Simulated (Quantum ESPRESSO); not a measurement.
# TaSe2 under changes of volume

One of the cells (23.449 Å³/atom); the others are scaled copies at fixed shape and fractional positions:

```xyz
3
Lattice="1.7359 1.0022 6.7393 -1.7359 1.0022 6.7393 0.0000 -2.0044 6.7393" Properties=species:S:1:pos:R:3 pbc="T T T"
Ta    0.0000    0.0000   20.2165
Se    0.0000    0.0000   11.8107
Se    0.0000    0.0000   15.1409
```

Measurements of this composition are mostly on another form, of space group No. 194.

- Program: Quantum ESPRESSO 7.5
- Functional: PBE
- Potentials or basis: SSSP 1.3 efficiency PBE
- Cutoff: 748 eV
- Density cutoff: 5987 eV
- k mesh: 9 × 9 × 9
- Occupations: fermi-dirac, width 0.05 eV
- Spin: no spin polarisation

| volume (Å³/atom) | energy over the lowest point (meV/atom) | pressure (GPa) | largest force (eV/Å) |
| --- | --- | --- | --- |
| 22.043 | ? | ? | ? |
| 22.512 | 17.77 | 5.5 | 0.749 |
| 22.981 | 5.46 | 3.0 | 0.431 |
| 23.449 | 0.00 | 0.8 | 0.137 |
| 23.918 | 0.70 | -1.2 | 0.147 |
| 24.387 | 6.94 | -3.0 | 0.400 |
| 24.856 | 18.18 | -4.6 | 0.635 |

Q: What does the run at 22.043 Å³/atom give?

A: Energy over the lowest point 37.68 meV/atom; pressure 8.2 GPa; largest force 1.092 eV/Å.

Worked out: A Birch-Murnaghan fit of order 3 (a polynomial in V^(-2/3)) to the other rows has its minimum at 23.63 Å³/atom with B0 = V·E''(V) = 102 GPa and B' = 4.3 at fixed shape and positions, which overstates the stiffness. It gives 37.71 meV/atom at 22.043 Å³/atom, against the run's 37.68, and -dE/dV = 8.2 GPa, against 8.2.

Energies are extrapolated to zero smearing.

Caveats: forces of over 1 eV/Å show positions far from the minimum, so gaps and moduli don't describe the material at rest (some runs).

Cost: 7 timed runs behind this (PBE single point; inputs of 3 atoms) took 2.3 to 2.5 min of wall time each (median 2.4 min), on 2 MPI ranks of Arm Neoverse V1. Launch command: `OMP_NUM_THREADS=1 mpirun -n 2 pw.x -nk 2 -in pw.in > pw.out`. The hosts were shared with other jobs.
